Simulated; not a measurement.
# Ti3Nb (Pm-3m): a series of runs, part 2 of 2

**3. Relaxation of cell and atoms, PBEsol, target pressure 20 GPa, at which the enthalpy is minimised**

File input.yaml:

```yaml
crystal:
  lattice:
    - [4.133433, 0.0, 0.0]
    - [0.0, 4.133433, 0.0]
    - [0.0, 0.0, 4.133433]
  atoms:
    - { symbol: Nb, position: [0.0, 0.0, 0.0] }
    - { symbol: Ti, position: [0.5, 0.5, 0.0] }
    - { symbol: Ti, position: [0.5, 0.0, 0.5] }
    - { symbol: Ti, position: [0.0, 0.5, 0.5] }
hamiltonian:
  xc: pbesol
  pseudopotentials: { kind: paw }
kpoints:
  mp_grid: { grid: [7, 7, 7] }
scf:
  occupations: { method: fermi_dirac, width: 0.05 }
output:
  forces: true
  stress: true
  eigenvalues: true
relax:
  f_tol: 0.01
  max_steps: 40
  cell: { stress_tol: 0.05, p_target: 20.0 }
```

Potentials or basis: built-in PAW.

Launch:

```sh
dft run input.yaml --threads 2 --pin off --max-ram 5632MiB --backend cpu --events-out ev --progress --plain --runs-dir out
```

What it wrote:

```text
Warning: RAYON_NUM_THREADS=2 ignored (pool sized by the plan → 2); use --threads N
Engine: dft, x86_64-unknown-linux-gnu
Pseudopotentials: kind: paw
Pseudopotential: Nb, paw, valence charge 13, recommended cutoff 420 eV (normal), Nb.paw
Pseudopotential: Ti, paw, valence charge 12, recommended cutoff 420 eV (normal), Ti.paw
Functional definition: PBEsol
  exchange = pbesol_x
  correlation = pbesol_c
Crystal: 4 atoms, lattice volume = 70.621 Å³
Basis set: ecut = 420 eV, 1357 PW (Γ), exchange–correlation on 60×60×60 points (8 copies of the dense FFT grid, shifted against one another)
Bands: 30, of which v1, the nominal top of the filled ones, is band 25 counted from 1 (24 counted from 0)
Symmetry: 48 space group operations
Space group: Pm-3m (ITA 221), of the structure as read, at distance tolerance 4.1e-5 Å
k-points: 20 of 343
Non-local potential: Nb, projectors of the file, l = 0: 3, l = 1: 2, l = 2: 2, l = 3: 1
Non-local potential: Ti, projectors of the file, l = 0: 3, l = 1: 2, l = 2: 3, l = 3: 1
PAW form: soft (Blöchl's): semilocal exchange-correlation on the pseudo side does not see the compensation charge
[... 102 lines left out ...]
  max |Σ_I F_I| component: 7.36e-30 eV/Å
--- Stress (GPa, compression-positive) ---
       20.006739      -0.000000       0.000000
       -0.000000      20.006739      -0.000000
        0.000000      -0.000000      20.006739
  P = ⅓ Tr σ = 20.0067 GPa (200.067 kbar)
--- Band table (eV; the first three rows and the last of 20) ---
  k-point 0: bands = ["-38.9004", "-38.6561", "-38.6561", "-36.6677", "-15.6303", "-15.6303", "-15.6303", "-15.1112", "-15.1112", "-15.1112", "-14.8518", "-14.8518", "-14.8518", "-12.7729", "-12.7729", "-12.7729", "10.8667", "13.2665", "13.2665", "14.1087", "14.4972", "14.4972", "14.4972", "18.0388", "18.0388", "18.0388", "20.2760", "20.2760", "21.2420", "21.2420"]
  k-point 1: bands = ["-38.8887", "-38.6663", "-38.6559", "-36.6696", "-15.6027", "-15.6027", "-15.5885", "-15.1202", "-15.1202", "-15.1155", "-14.8838", "-14.8641", "-14.8641", "-12.8050", "-12.7847", "-12.7847", "11.1373", "13.4548", "13.4567", "14.2649", "14.6241", "14.6755", "14.6755", "17.8036", "18.1719", "18.1719", "20.0328", "20.0328", "20.0412", "20.3377"]
  k-point 2: bands = ["-38.8570", "-38.6944", "-38.6555", "-36.6740", "-15.5281", "-15.5281", "-15.4732", "-15.1577", "-15.1577", "-15.1251", "-14.9766", "-14.8867", "-14.8867", "-12.8775", "-12.8114", "-12.8114", "11.8866", "13.8345", "13.9394", "14.7114", "14.9899", "15.1946", "15.1946", "17.2063", "18.4870", "18.4870", "18.6539", "18.6539", "19.2808", "19.4503"]
  k-point 19: bands = ["-38.7384", "-38.7268", "-38.7268", "-36.6799", "-15.7590", "-15.6431", "-15.6431", "-15.6300", "-14.8896", "-14.8896", "-14.8785", "-14.8334", "-14.8334", "-12.7844", "-12.7633", "-12.7633", "13.7456", "13.8486", "13.8486", "14.4779", "17.3672", "17.3672", "17.5692", "17.9153", "17.9153", "17.9912", "17.9912", "18.0820", "18.1070", "18.4764"]
--- Relaxed structure (4 steps of the walk, 4 accepted, 1 SCFs on fresh bases) ---
  F+E_penalty+E_count = -11916.36760176 eV   max|allowed force component| = 6.640e-30 eV/Å   (the final SCF, on the basis selected at the relaxed cell)
  cell:  # Å, volume = 59.8341 Å³
    - [3.9112560960096907, 9.990761586508784e-34, 3.3382785702712086e-33]
    - [3.570995105217999e-34, 3.9112560960096907, 0.0]
    - [3.466673899897024e-33, 0.0, 3.9112560960096907]
  atoms:
    - { symbol: Nb, position: [-7.886997723863203e-36, 1.2133842652125641e-36, 1.2133842652109914e-37] }
    - { symbol: Ti, position: [0.5, 0.5, -3.6401527956331415e-37] }
    - { symbol: Ti, position: [0.5, 2.6694453834621228e-36, 0.5] }
    - { symbol: Ti, position: [-6.430936605625734e-36, 0.5, 0.5] }
```

Run time: 4 s. Hardware: 2 threads of Intel Xeon 6975P-C (Granite Rapids), shared host; peak memory 0.41 GiB.

What came out:

| Item | Value |
| --- | --- |
| Free energy | -11916.3676 eV |
| Relaxed volume | 14.96 Å³/atom |
| Relaxed cell | a = 3.911 Å, b = 3.911 Å, c = 3.911 Å, α = 90.00°, β = 90.00°, γ = 90.00° |
| Space group after relaxing (to 0.05 Å) | Pm-3m (No. 221) |
| Energy change on relaxing (the enthalpy is what falls) | +100.2 meV/atom |
| Ionic steps | 5 |
| Pressure after relaxing | 20.0 GPa |
| Band gap on the k mesh | none (metal or under the smearing width) |

Step by step:
```tsv
step	energy change (eV)	largest force (eV/Å)	volume (Å³)
1	0.0000	0.0000	70.62
2	0.2895	0.0000	60.79
3	0.4241	0.0000	59.64
4	0.3993	0.0000	59.83
5	0.4006	0.0000	59.83
```

Final structure:
```cif
data_structure
_symmetry_space_group_name_H-M 'P 1'
_symmetry_Int_Tables_number 1
_cell_length_a 3.9113
_cell_length_b 3.9113
_cell_length_c 3.9113
_cell_angle_alpha 90.000
_cell_angle_beta 90.000
_cell_angle_gamma 90.000
_cell_volume 59.83
loop_
_atom_site_label
_atom_site_type_symbol
_atom_site_fract_x
_atom_site_fract_y
_atom_site_fract_z
_atom_site_occupancy
Nb1 Nb 0.00000 0.00000 0.00000 1
Ti1 Ti 0.50000 0.50000 0.00000 1
Ti2 Ti 0.50000 0.00000 0.50000 1
Ti3 Ti 0.00000 0.50000 0.50000 1
```

Caveat: the volume moved by over 15 %; the plane-wave basis is chosen anew once the cell has moved, so the energies of steps on either side of that aren't comparable; the PAW data sets come from PBE, with cores solved anew for the run's functional, which leaves a small shift of forces and pressure.

**4. Relaxation of cell and atoms, PBEsol, target pressure 30 GPa, at which the enthalpy is minimised**

input.yaml: that of step 3 with these lines changed.

```diff
@@ -21,2 +21,6 @@
   eigenvalues: true
+  write_density: true
+  write_potential: true
+  elf: true
+  volumetric_format: npy
 relax:
@@ -24,2 +28,2 @@
   max_steps: 40
-  cell: { stress_tol: 0.05, p_target: 20.0 }
+  cell: { stress_tol: 0.05, p_target: 30.0 }
```

Potentials or basis: built-in PAW.

Launch:

```sh
dft run input.yaml --threads 2 --pin off --max-ram 5632MiB --backend cpu --events-out ev --progress --plain --runs-dir out
```

What it wrote:

```text
Warning: RAYON_NUM_THREADS=2 ignored (pool sized by the plan → 2); use --threads N
[... 7 set-up lines as earlier in the session ...]
Crystal: 4 atoms, lattice volume = 70.621 Å³
Basis set: ecut = 420 eV, 1357 PW (Γ), exchange–correlation on 60×60×60 points (8 copies of the dense FFT grid, shifted against one another)
Bands: 30, of which v1, the nominal top of the filled ones, is band 25 counted from 1 (24 counted from 0)
[... 2 set-up lines as earlier in the session ...]
k-points: 20 of 343
[... 10 set-up lines as earlier in the session ...]
SCF iter   1: F=—  HF=-11916.781259 eV  |F-HF|=—  |Δ(HF+E_count)|=         —  Δρ=7.70e-3  dr2=3.92e-2  ethr=1.77e-3  ⟨swp⟩=4.2  Hψ=2273  notcnv=0
preconditioner: auto → Kerker (q_TF=auto, 2.567 Å⁻¹)  [metal: Δε(μ)=0.020 eV  Ē_g=2.653 eV  σ=0.050 eV  W_gap=0.10  n_scr=18 (ndim 8)  ℏωp=18.2 eV  f_vac=0.000  D(μ)=6.51/eV (n_scr^D=80)]
SCF iter   2: F=—  HF=-11916.771103 eV  |F-HF|=—  |Δ(HF+E_count)|=   1.02e-2  Δρ=3.67e-3  dr2=1.03e-2  ethr=8.01e-5  ⟨swp⟩=2.1  Hψ=977  notcnv=0
SCF iter   3: F=—  HF=-11916.768453 eV  |F-HF|=—  |Δ(HF+E_count)|=   2.65e-3  Δρ=6.04e-4  dr2=2.61e-4  ethr=2.10e-5  ⟨swp⟩=2.0  Hψ=862  notcnv=0
SCF iter   4: F=—  HF=-11916.768396 eV  |F-HF|=—  |Δ(HF+E_count)|=   5.71e-5  Δρ=1.56e-4  dr2=4.14e-5  ethr=5.33e-7  ⟨swp⟩=2.0  Hψ=747  notcnv=0
SCF iter   5: F=—  HF=-11916.768242 eV  |F-HF|=—  |Δ(HF+E_count)|=   1.54e-4  Δρ=4.64e-5  dr2=2.45e-6  ethr=8.45e-8  ⟨swp⟩=1.9  Hψ=698  notcnv=0
SCF iter   6: F=—  HF=-11916.768241 eV  |F-HF|=—  |Δ(HF+E_count)|=   7.40e-7  Δρ=1.19e-5  dr2=1.52e-7  ethr=5.00e-9  ⟨swp⟩=2.0  Hψ=752  notcnv=0
SCF iter   7: F=-11916.768241 eV  HF=-11916.768241 eV  |F-HF|=3.64e-11  |Δ(HF+E_count)|=   1.98e-8  Δρ=1.63e-6  dr2=1.16e-9  ethr=2.04e-10  ⟨swp⟩=7.5  Hψ=3125  notcnv=0
SCF 1 converged in 7 iterations: F = -11916.768241 eV  dr2 = 1.16e-9
relax step   1: F+E_penalty+E_count = -11916.76824113 eV  Δ(F+E_penalty+E_count) = +0.000e0 eV  max|allowed force component| = 3.006e-29 eV/Å  Δτ_max = 0.0000 Å  P = -5.033 GPa  Ω = 70.621 Å³  (7 SCF iters, dr2 threshold 1.00e-7 eV, accepted)
[... 62 lines left out ...]
SCF iter   4: F=—  HF=-11915.938917 eV  |F-HF|=—  |Δ(HF+E_count)|=   1.28e-8  Δρ=2.03e-6  dr2=1.55e-9  ethr=4.10e-11  ⟨swp⟩=2.0  Hψ=744  notcnv=0
iter 5 did not close the SCF: its close was put off for the readings that it lacked (scf_convergence_deferred on its scf_iter line)
SCF iter   5: F=-11915.938917 eV  HF=-11915.938917 eV  |F-HF|=3.64e-12  |Δ(HF+E_count)|=  5.13e-10  Δρ=3.26e-7  dr2=3.85e-11  ethr=3.17e-12  ⟨swp⟩=2.0  Hψ=745  notcnv=0
SCF iter   6: F=-11915.938917 eV  HF=-11915.938917 eV  |F-HF|=0.00e0  |Δ(HF+E_count)|=    0.00e0  Δρ=4.34e-8  dr2=8.35e-13  ethr=1.00e-12  ⟨swp⟩=4.0  Hψ=2365  notcnv=0
SCF 6 converged in 6 iterations: F = -11915.938917 eV  dr2 = 8.35e-13
relax step   6: F+E_penalty+E_count = -11915.93891723 eV  Δ(F+E_penalty+E_count) = +1.926e-3 eV  max|allowed force component| = 1.535e-29 eV/Å  Δτ_max = 0.0000 Å  P = +30.022 GPa  Ω = 57.071 Å³  stress off target by 2.18e-2 GPa  SCF on the basis re-selected at this cell (its energy is not comparable with the rows above)  (6 SCF iters)
basis re-selected at this cell: Δ(F+E_penalty+E_count) = +1.926e-3 eV, ΔP = +0.024 GPa vs the last step (what re-selecting the basis moved, of the pressure what is left beyond the Pulay correction that the steps carried, after the strain that the cell walked since its last selection, with what the two solves' SCF thresholds leave and, on support functions, any second-order correction that the steps lacked; it is no measure of the basis error at this ecutwfc). The dense FFT grid was sized anew with the basis: this SCF ran on 27×27×27 points, the steps before it on 30×30×30, so part of this shift can come from that change (see relax.cell in the input reference). This SCF's stress stands 2.18e-2 GPa from its target on what of the cell is left free (relax.cell.stress_tol is 5.00e-2 GPa) and its largest allowed force component is 1.53e-29 eV/Å (relax.f_tol is 1.00e-2 eV/Å): within both
SCF converged after 6 iterations
Free energy (F): -11915.938917 eV
Harris-Foulkes:  -11915.938917 eV  (|F-HF|=0.00e0)
Internal energy: -11915.901552 eV  (E = F + TS)
E sigma→0 (E₀):  -11915.920235 eV
Entropy (-TS):   -0.037365 eV (-9.341 meV/atom)
Fermi energy:    18.252195 eV
--- Per-component energies (eV) ---
  E_band       = -348.449223
  E_kinetic    = 1238.979696
  E_local      = -2668.677816  (includes V_loc(G=0)·N_el)
  E_nonlocal   = 153.848112
  E_hartree    = 1071.384802
  E_xc         = -473.020751
  E_vxc        = -588.302592  (∫ρ·V_xc dr)
  E_paw        = -6089.401981  (= ΣΔE_a)
  E_vpaw       = -627.066563  (= ΣTr[D̂ρ^β])
  E_aug_tail   = 0.000344  (compensation charges beyond the density's cutoff)
  E_ewald      = -5149.620819
  E_core_change = 0.606862  (= ΣΔE_core)
  E_smearing   = -0.037365  (= −TS)
  E_closure    = 0.000000  (closes the sum)
  Σ components = -11915.938917   (vs F -11915.938917, Δ=0.00e0)
--- Forces (eV/Å), atoms counted from 1 ---
  atom   1  Nb    -0.00000000     0.00000000     0.00000000
  atom   2  Ti     0.00000000    -0.00000000    -0.00000000
  atom   3  Ti     0.00000000     0.00000000     0.00000000
  atom   4  Ti    -0.00000000     0.00000000    -0.00000000
  max |Σ_I F_I| component: 2.27e-29 eV/Å
--- Stress (GPa, compression-positive) ---
       30.021783      -0.000000       0.000000
       -0.000000      30.021783       0.000000
        0.000000       0.000000      30.021783
  P = ⅓ Tr σ = 30.0218 GPa (300.218 kbar)
--- Band table (eV; the first three rows and the last of 20) ---
  k-point 0: bands = ["-37.8964", "-37.5993", "-37.5993", "-35.6368", "-14.6930", "-14.6930", "-14.6930", "-14.0803", "-14.0803", "-14.0803", "-13.7884", "-13.7884", "-13.7884", "-11.7403", "-11.7403", "-11.7403", "11.7626", "13.9586", "13.9586", "14.8454", "15.2337", "15.2337", "15.2337", "18.9817", "18.9817", "18.9817", "21.3661", "21.3661", "22.5263", "22.5263"]
  k-point 1: bands = ["-37.8820", "-37.6116", "-37.5991", "-35.6396", "-14.6604", "-14.6604", "-14.6436", "-14.0911", "-14.0911", "-14.0857", "-13.8243", "-13.8023", "-13.8023", "-11.7810", "-11.7554", "-11.7554", "12.0471", "14.1583", "14.1698", "15.0158", "15.3670", "15.4292", "15.4292", "18.7292", "19.1242", "19.1242", "21.1135", "21.2023", "21.2023", "21.4316"]
  k-point 2: bands = ["-37.8430", "-37.6458", "-37.5985", "-35.6459", "-14.5718", "-14.5718", "-14.5074", "-14.1374", "-14.1374", "-14.0977", "-13.9295", "-13.8264", "-13.8264", "-11.8732", "-11.7899", "-11.7899", "12.8282", "14.6242", "14.6725", "15.4927", "15.7514", "15.9970", "15.9970", "18.0911", "19.4978", "19.4978", "19.6902", "19.6902", "20.4059", "20.5184"]
  k-point 19: bands = ["-37.6982", "-37.6843", "-37.6843", "-35.6549", "-14.8346", "-14.7181", "-14.7181", "-14.7008", "-13.8250", "-13.8250", "-13.8117", "-13.7616", "-13.7616", "-11.7525", "-11.7255", "-11.7255", "14.5525", "14.6478", "14.6478", "15.3279", "18.2829", "18.2829", "18.5085", "18.8456", "18.8456", "18.9282", "18.9282", "19.0195", "19.1803", "19.6355"]
--- Relaxed structure (5 steps of the walk, 5 accepted, 1 SCFs on fresh bases) ---
  F+E_penalty+E_count = -11915.93891723 eV   max|allowed force component| = 1.535e-29 eV/Å   (the final SCF, on the basis selected at the relaxed cell)
  cell:  # Å, volume = 57.0710 Å³
    - [3.8500979521352017, -5.847002940538123e-33, 1.8657446336251347e-33]
    - [-5.333421622034861e-33, 3.850097952135202, 1.2839532962581572e-34]
    - [2.3793259521283975e-33, 1.2839532962581572e-34, 3.850097952135202]
  atoms:
    - { symbol: Nb, position: [-2.7907838099743553e-36, 7.280305591280573e-37, 6.066921326038403e-37] }
    - { symbol: Ti, position: [0.49999999999999994, 0.5, -8.493689856488877e-37] }
    - { symbol: Ti, position: [0.49999999999999994, 7.280305591247707e-37, 0.5] }
    - { symbol: Ti, position: [-4.246844928227974e-36, 0.5, 0.5] }
```

rho_z.tsv:

```text
# z_ang	rho[e/angstrom^3]
# format = dft-planar-average/11
# lattice	3.850097952	-0.000000000	0.000000000
# lattice	-0.000000000	3.850097952	0.000000000
# lattice	0.000000000	0.000000000	3.850097952
# sites	4
# site	41	-0.000000000	0.000000000	0.000000000
# site	22	1.925048976	1.925048976	0.000000000
# site	22	1.925048976	-0.000000000	1.925048976
# site	22	-0.000000000	1.925048976	1.925048976
0.000000	1.442570e0
0.142596	1.385875e0
0.285192	1.213438e0
0.427789	9.495586e-1
0.570385	6.721381e-1
0.712981	4.634512e-1
[... 19 lines left out ...]
3.564906	1.213438e0
3.707502	1.385875e0
```

It took 5.6 s on 2 threads of Intel Xeon 6975P-C (Granite Rapids), shared host; peak memory 0.41 GiB.

Results:

| Item | Value |
| --- | --- |
| Free energy | -11915.9389 eV |
| Relaxed volume | 14.27 Å³/atom |
| Relaxed cell | a = 3.850 Å, b = 3.850 Å, c = 3.850 Å, α = 90.00°, β = 90.00°, γ = 90.00° |
| Space group after relaxing (to 0.05 Å) | Pm-3m (No. 221) |
| Energy change on relaxing (the enthalpy is what falls) | +207.3 meV/atom |
| Ionic steps | 6 |
| Pressure after relaxing | 30.0 GPa |
| Band gap on the k mesh | none (metal or under the smearing width) |

The path:
| step | energy change (eV) | largest force (eV/Å) | volume (Å³) |
| --- | --- | --- | --- |
| 1 | 0.0000 | 0.0000 | 70.62 |
| 2 | 0.2895 | 0.0000 | 60.79 |
| 3 | 1.0084 | 0.0000 | 56.16 |
| 4 | 0.8190 | 0.0000 | 57.12 |
| 5 | 0.8274 | 0.0000 | 57.07 |
| 6 | 0.8293 | 0.0000 | 57.07 |

Final structure:
```yaml
crystal:
  lattice:
    - [3.85010, 0.00000, 0.00000]
    - [0.00000, 3.85010, 0.00000]
    - [0.00000, 0.00000, 3.85010]
  atoms:
    - { symbol: Nb, position: [0.00000, 0.00000, 0.00000] }
    - { symbol: Ti, position: [0.50000, 0.50000, 0.00000] }
    - { symbol: Ti, position: [0.50000, 0.00000, 0.50000] }
    - { symbol: Ti, position: [0.00000, 0.50000, 0.50000] }
```

Caveat: the volume moved by over 15 %; the plane-wave basis is chosen anew once the cell has moved, so the energies of steps on either side of that aren't comparable; the PAW data sets come from PBE, with cores solved anew for the run's functional, which leaves a small shift of forces and pressure.

**5. Summary**

| cell | target pressure (GPa) | gap on the mesh (eV) | pressure (GPa) |
| --- | --- | --- | --- |
| relaxed to 10 GPa | 10 | none | 10.0 |
| relaxed to 20 GPa | 20 | none | 20.0 |
| relaxed to 30 GPa | 30 | none | 30.0 |

Alike in all rows: task relaxation of cell and atoms; level PBEsol; potentials or basis built-in PAW; no spin polarisation; k mesh 7 × 7 × 7; cutoff (eV) 420; smearing fermi-dirac 0.05 eV.

Caveats: the plane-wave basis is chosen anew once the cell has moved, so the energies of steps on either side of that aren't comparable; the PAW data sets come from PBE, with cores solved anew for the run's functional, which leaves a small shift of forces and pressure; the volume moved by over 15 % (some runs).

Absolute energies hang on the potentials; compare differences alone.
